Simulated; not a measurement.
How much do the gradients of Sc2Ge2O7 depend on the method?

Cell: a Materials Project structure (computed, not necessarily an observed phase).

Space group Fd-3m:1 (No. 227); a = 9.6238 Å.

| site | Wyckoff | site symmetry | x | y | z |
| --- | --- | --- | --- | --- | --- |
| Sc | 16c | .-3m | 0.6250 | 0.6250 | 0.1250 |
| Ge | 16d | .-3m | 0.3750 | 0.1250 | 0.8750 |
| O9 | 8a | -43m | 0.7500 | 0.7500 | 0.2500 |
| O10 | 48f | 2.mm | 0.7931 | 0.5000 | 0.0000 |

One atom of each set is listed; the run and its k-mesh use a cell of 22 atoms with edges of 6.81, 6.81, 6.81 Å.

First run. Level of theory: DFT, PBE, plane waves and PAW, scalar-relativistic, 420 eV cutoff, Γ-centred 4×4×4 k-points, Fermi–Dirac smearing 0.02 eV.

| site | V_zz (10²¹ V/m²) | η |
| --- | --- | --- |
| Sc | -4.56 | 0.00 |
| Ge | 2.91 | 0.00 |
| O10 | -5.90 | 0.64 |

Second run. The same atoms and settings, except that the functional is r2SCAN and the cutoff is 500 eV.

**Question.** Given the first result, estimate the second.

**Answer.** 

```
site   V_zz     η  change of V_zz
  Sc  -4.77  0.00           -0.21
  Ge   2.91  0.00            0.00
 O10  -5.98  0.60           -0.08
```

The largest change of V_zz is on Sc, from -4.56 to -4.77. In per cent, |V_zz| changes by +5 on Sc, 0 on Ge, +1 on O (all sites that start above 0.5). Sites without a gradient aren't listed.

For the first run: At this cell the PBE pressure is 6 GPa, so with PBE the cell would grow if it were relaxed. The entry's cell may itself be off. The largest force is 0.3 eV/Å, so the atoms aren't at the calculated equilibrium and relaxing them would move these values.

Time and hardware: of two timed runs behind this (inputs of 22 atoms), the shorter took 21 s of wall time and the longer 39 s, on one thread of Arm Neoverse V2. Launch command: `dft run input.yaml --threads 1 --pin off --max-ram 2560MiB --backend cpu --events-out ev --progress --plain --runs-dir out`. The hosts were shared, so the times are rough. The program was a development build.
